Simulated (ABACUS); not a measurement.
SiO2:

```
Si O
1.0
    -2.47729    2.47729    3.65567
     2.47729   -2.47729    3.65567
     2.47729    2.47729   -3.65567
Si O
2 4
Direct
  0.75000 0.25000 0.50000
  0.00000 0.00000 0.00000
  0.87500 0.02821 0.65321
  0.77821 0.12500 0.15321
  0.97179 0.62500 0.84679
  0.37500 0.22179 0.34679
```

The cell comes from a database or a generator and needn't be the stable form of this composition.

```yaml
Program: ABACUS 3.10.1
Task: relaxation of cell and atoms
Functional: PBEsol
Potentials_or_basis: PseudoDojo NC SR 0.5 PBE standard
Cutoff: 1143 eV
Density_cutoff: 4572 eV
Basis: plane waves
k_mesh: 6 × 6 × 6
Occupations: fermi-dirac, width 0.05 eV
Spin: no spin polarisation
```

At the start: pressure 2.7 GPa; volume 14.96 Å³/atom.

Where does the relaxation end?

Over 3 steps the energy falls by 2.1 meV/atom and the volume is 15.18 Å³/atom (+1.5 %); space group I-42d (No. 122, to 0.05 Å).

The path:
```tsv
step	energy change (eV)	largest force (eV/Å)	pressure (GPa)	volume (Å³)
1	0.0000	0.1823	2.72	89.74
2	0.0162	0.2682	-3.84	93.20
3	-0.0126	0.0020	-0.02	91.10
```

Final structure:
```cif
data_structure
_symmetry_space_group_name_H-M 'P 1'
_symmetry_Int_Tables_number 1
_cell_length_a 5.0886
_cell_length_b 5.0886
_cell_length_c 5.0886
_cell_angle_alpha 121.408
_cell_angle_beta 121.408
_cell_angle_gamma 87.578
_cell_volume 91.10
loop_
_atom_site_label
_atom_site_type_symbol
_atom_site_fract_x
_atom_site_fract_y
_atom_site_fract_z
_atom_site_occupancy
Si1 Si 0.75000 0.25000 0.50000 1
Si2 Si 0.00000 0.00000 0.00000 1
O1 O 0.87500 0.02747 0.65247 1
O2 O 0.77747 0.12500 0.15247 1
O3 O 0.97253 0.62500 0.84753 1
O4 O 0.37500 0.22253 0.34753 1
```

Caveat: there are fewer bands than atomic start orbitals, so a level may be missed at k points of high symmetry; the potentials were made for another functional, which shifts forces and pressure.

The PBEsol cell relaxation behind this (6 atoms in its input) took 2.9 min on 4 MPI ranks of Intel Xeon Platinum 8175M (Skylake/Cascade Lake). The host was shared, so the time is rough.
